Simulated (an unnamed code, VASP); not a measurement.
**Al3GaN4: VASP beside the unnamed code**

```xyz
8
Lattice="4.4014 0.0000 0.0000 0.0000 4.4014 0.0000 0.0000 0.0000 4.4014" Properties=species:S:1:pos:R:3 pbc="T T T"
Al    2.2007    2.2007    0.0000
Al    2.2007    0.0000    2.2007
Al    0.0000    2.2007    2.2007
Ga    0.0000    0.0000    0.0000
N     3.2754    3.2754    1.1260
N     3.2754    1.1260    3.2754
N     1.1260    3.2754    3.2754
N     1.1260    1.1260    1.1260
```

The cell comes from a database or a generator and needn't be the stable form of this composition.

Alike in both runs: task single point; functional PBE; k mesh 4 × 4 × 4; occupations gaussian, width 0.1 eV; no spin polarisation.

|  | VASP | unnamed code |
| --- | --- | --- |
| version | VASP 6.6.1 | unnamed code |
| potentials or method | VASP PAW PBE potentials, release 64 (Al, Ga_d, N) | scalar-relativistic, plane waves, PAW |
| plane-wave cutoff (eV) | 520 | 420 |
| valence electrons in the cell | 42 | 42 |

```csv
,VASP,unnamed code,unnamed code less VASP
gap on the k mesh at the Fermi level (eV),3.45,3.46,+0.006
least direct gap on the mesh (eV),3.45,3.46,+0.006
pressure (GPa),4.8,5.0,+0.20
rms of the force components (eV/Å),0.016,0.009,-0.0069
```

Atom by atom the forces differ by 0.007 eV/Å (rms over components).

A hybrid or GW would open this gap; PBE tends to underestimate it.

How long it took:

|  | VASP | unnamed code |
| --- | --- | --- |
| wall time | not given | 1.4 s |
| run on | 1 core | 4 threads |
| processor | Intel Xeon Platinum 8488C (Sapphire Rapids) | Arm Neoverse N1 |
| launch command | `mpirun -np 1 vasp_std > vasp.out` | `dft run input.yaml --threads 4 --pin off --max-ram 5120MiB --backend cpu --events-out ev --progress --plain --runs-dir out` |

Each run was timed once on a host shared with other jobs, which can slow it. A run may also have computed things that aren't shown. The unnamed code was a development build.
